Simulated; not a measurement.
V: the effect of fixed moment

V:

```
V
1.0
    -1.51435    1.51435    1.51435
     1.51435   -1.51435    1.51435
     1.51435    1.51435   -1.51435
V
1
Direct
  0.00000 0.00000 0.00000
```

Alike in all runs:

```yaml
Program: an electronic-structure code
Task: single point
Functional: PBEsol
Potentials_or_basis: built-in PAW
Cutoff: "420 eV (not typed: the program's choice for these potentials)"
k_mesh: 10 × 10 × 10
Occupations: fermi-dirac, width 0.05 eV
```

```tsv
fixed moment	spin	starting moments	energy over the lowest run (meV/atom)	pressure (GPa)
0	collinear spin, program default start	-	0.0	-11.4
0.5	collinear spin, ferromagnetic start	[0.5] μB	25.7	-11.3
1	collinear spin, ferromagnetic start	[1.0] μB	?	?
1.5	collinear spin, ferromagnetic start	[1.5] μB	432.3	-0.6
2	collinear spin, ferromagnetic start	[2.0] μB	795.2	8.6
2.5	collinear spin, ferromagnetic start	[2.5] μB	1204.3	19.1
3	collinear spin, ferromagnetic start	[3.0] μB	1719.1	31.0
4	collinear spin, ferromagnetic start	[4.0] μB	3150.2	58.5
```

Question: What does the run with fixed moment 1 give?

Answer: Energy over the lowest run 145.6 meV/atom; pressure -7.3 GPa.

Worked out: A parabola through the other rows of the energy over the lowest run, of slope 385 meV/atom per unit of fixed moment there, gives 181.9 meV/atom, against the run's 145.6. A parabola through the other rows of the pressure, of slope 10.5 GPa per unit of fixed moment there, gives -5.8 GPa, against the run's -7.3.

Caveats: the total moment is fixed, so each spin has its own Fermi level; the PAW data sets come from PBE, with cores solved anew for the run's functional, which leaves a small shift of forces and pressure; the thresholds are loose for stress; the pressure on the cell as given is tens of GPa (some runs).

Run times: 8 timed runs behind this (PBEsol single point) took 0.33 to 0.52 s of wall time each (median 0.39 s), on 2 threads of AMD EPYC 9R45 (Zen 5). Launch command: `dft run input.yaml --threads 2 --pin off --max-ram 5632MiB --backend cpu --events-out ev --progress --plain --runs-dir out`. The hosts were shared, and the program was a development build.
